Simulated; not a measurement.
What moves the pressure of Ge?

```
CELL_PARAMETERS angstrom
0.00000 2.83743 2.83743
2.83743 0.00000 2.83743
2.83743 2.83743 0.00000
ATOMIC_POSITIONS crystal
Ge 0.00000 0.00000 0.00000
Ge 0.25000 0.25000 0.25000
```

Atoms are numbered in the order listed.

The cell is the one relaxed in the Materials Project (mp-32), not relaxed further here; entries there can be hypothetical.

Computed with DFT, r2SCAN, all-electron LAPW, scalar-relativistic.

Sampling and basis: a Γ-centred 11×11×11 k mesh, Fermi–Dirac smearing of 0.05 eV, basis error target 1 meV/atom, no spin polarisation.

In this reference run the pressure is 0.1 GPa (positive in compression). Each change below is made alone, on the same k mesh, with fractional coordinates held unless an atom is moved; x, y and z are the Cartesian axes.

Question: Order the changes by the shift of the pressure, most negative first.
A. functional pbesol
B. functional pbe
C. functional lda
D. no relativity
E. volume scaled by 1.02
F. volume scaled by 0.98

Answer: C (-1.9 GPa), E (-1.3 GPa), A (0.0 GPa), D (+0.5 GPa), F (+1.5 GPa), B (+2.9 GPa).

Run times: 7 timed runs behind this (inputs of 2 atoms) needed 20 to 26 s of wall time each (median 22 s), on one thread (processor not recorded). The program was a development build.
